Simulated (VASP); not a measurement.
# Elastic tensor from stress against strain: a tiny strain at low precision

Each of these inputs has this fault, where another one for the same material works. The last column compares the two results.

| Material | Functional | What happens |
|---|---|---|
| BeTe, F-43m (no. 216) | LDA | shear modulus 49.42 in place of 43.08 GPa; lowest eigenvalue of the elastic tensor 62.35 in place of 53.37 GPa |
| HfO₂, Fm-3m (no. 225) | r2SCAN | lowest eigenvalue of the elastic tensor 103.2 in place of 75.48 GPa; shear modulus 149.2 in place of 126.3 GPa |
| BAs, F-43m (no. 216) | r2SCAN | lowest eigenvalue of the elastic tensor 173.1 in place of 157.4 GPa; shear modulus 144.4 in place of 136.8 GPa |
| ZnSe, F-43m (no. 216) | PBEsol | bulk modulus 108.5 in place of 64.89 GPa; lowest eigenvalue of the elastic tensor 38.12 in place of 35.76 GPa |

The input for BeTe that works:

INCAR:
```
SYSTEM = BeTe
PREC = Accurate
ENCUT = 380
EDIFF = 1E-7
ISMEAR = 0
SIGMA = 0.02
LREAL = .False.
LASPH = .True.
ALGO = Normal
NELM = 120
LWAVE = .False.
LCHARG = .False.
GGA = CA
ISIF = 2
KPAR = 4
IBRION = 2
NSW = 30
EDIFFG = -0.002
```

KPOINTS:
```
Automatic mesh
0
Gamma
  8 8 8
  0 0 0
```

POSCAR.step1:
```
BeTe
 1.0000000000000000
     0.0000000000000000    2.7810793701470624    2.7810793701470624
     2.7671739732963272    0.0000000000000000    2.7810793701470624
     2.7671739732963272    2.7810793701470624    0.0000000000000000
 Te  Be
   1   1
Direct
  0.7500000000000001  0.7500000000000001  0.7500000000000000
  0.0000000000000000  0.0000000000000000  0.0000000000000000
```

POSCAR.step2:
```
BeTe
 1.0000000000000000
     0.0000000000000000    2.7810793701470624    2.7810793701470624
     2.7949847669977976    0.0000000000000000    2.7810793701470624
     2.7949847669977976    2.7810793701470624    0.0000000000000000
 Te  Be
   1   1
Direct
  0.7500000000000001  0.7499999999999999  0.7500000000000001
  0.0000000000000000  0.0000000000000000 -0.0000000000000000
```

POSCAR.step3:
```
BeTe
 1.0000000000000000
     0.0000000000000000    2.7741266717216946    2.7741266717216946
     2.7810793701470624   -0.0069526984253677    2.7810793701470624
     2.7810793701470624    2.7810793701470624   -0.0069526984253677
 Te  Be
   1   1
Direct
  0.7499999999999999  0.7500000000000001  0.7500000000000001
  0.0000000000000000  0.0000000000000000  0.0000000000000000
```

POSCAR.step4:
```
BeTe
 1.0000000000000000
     0.0000000000000000    2.7880320685724302    2.7880320685724302
     2.7810793701470624    0.0069526984253677    2.7810793701470624
     2.7810793701470624    2.7810793701470624    0.0069526984253677
 Te  Be
   1   1
Direct
  0.7500000000000004  0.7500000000000002  0.7499999999999999
  0.0000000000000000  0.0000000000000000 -0.0000000000000000
```

Commands (each step's output is kept before the next begins):
```
cat potpaw_LDA.64/Te/POTCAR potpaw_LDA.64/Be/POTCAR > POTCAR
cp POSCAR.step1 POSCAR
mpirun -np 4 vasp_std > vasp.out
rm WAVECAR CHG
cp POSCAR.step2 POSCAR
mpirun -np 4 vasp_std > vasp.out
rm WAVECAR CHG
cp POSCAR.step3 POSCAR
mpirun -np 4 vasp_std > vasp.out
rm WAVECAR CHG
cp POSCAR.step4 POSCAR
mpirun -np 4 vasp_std > vasp.out
```

Strain step: 0.005 becomes 0.0001.

Changes against the working input:
```
(all steps)
- PREC = Accurate
- EDIFF = 1e-07
+ PREC = Low
+ EDIFF = 0.0001
(POSCAR.step1)
-     2.7671739732963272    0.0000000000000000    2.7810793701470624
-     2.7671739732963272    2.7810793701470624    0.0000000000000000
+     2.7808012622100478    0.0000000000000000    2.7810793701470624
+     2.7808012622100478    2.7810793701470624    0.0000000000000000
(POSCAR.step2)
-     2.7949847669977976    0.0000000000000000    2.7810793701470624
-     2.7949847669977976    2.7810793701470624    0.0000000000000000
+     2.7813574780840771    0.0000000000000000    2.7810793701470624
+     2.7813574780840771    2.7810793701470624    0.0000000000000000
-  0.7500000000000001  0.7499999999999999  0.7500000000000001
+  0.7500000000000001  0.7500000000000001  0.7500000000000001
(POSCAR.step3)
-     0.0000000000000000    2.7741266717216946    2.7741266717216946
-     2.7810793701470624   -0.0069526984253677    2.7810793701470624
-     2.7810793701470624    2.7810793701470624   -0.0069526984253677
+     0.0000000000000000    2.7809403161785551    2.7809403161785551
+     2.7810793701470624   -0.0001390539685074    2.7810793701470624
+     2.7810793701470624    2.7810793701470624   -0.0001390539685074
-  0.7499999999999999  0.7500000000000001  0.7500000000000001
+  0.7500000000000001  0.7500000000000001  0.7500000000000001
(POSCAR.step4)
-     0.0000000000000000    2.7880320685724302    2.7880320685724302
-     2.7810793701470624    0.0069526984253677    2.7810793701470624
-     2.7810793701470624    2.7810793701470624    0.0069526984253677
+     0.0000000000000000    2.7812184241155697    2.7812184241155697
+     2.7810793701470624    0.0001390539685074    2.7810793701470624
+     2.7810793701470624    2.7810793701470624    0.0001390539685074
-  0.7500000000000004  0.7500000000000002  0.7499999999999999
+  0.7499999999999999  0.7499999999999999  0.7500000000000002
```

The working inputs serve as the yardstick here. Their own meshes and cutoffs needn't be converged.

Timing: 12 timed runs behind this (inputs of 2 to 3 atoms) took 9.3 s to 58 min of wall time each (median 60 s), on 4 MPI ranks of various Intel Xeon processors. Among them: LDA relaxation (2 atoms), 6.8 min; PBEsol relaxation (2 atoms), 14 min; r2SCAN relaxation (2 runs, 2 to 3 atoms), 31 to 58 min each. This isn't a like-for-like benchmark. The hosts were shared, so the times are rough.
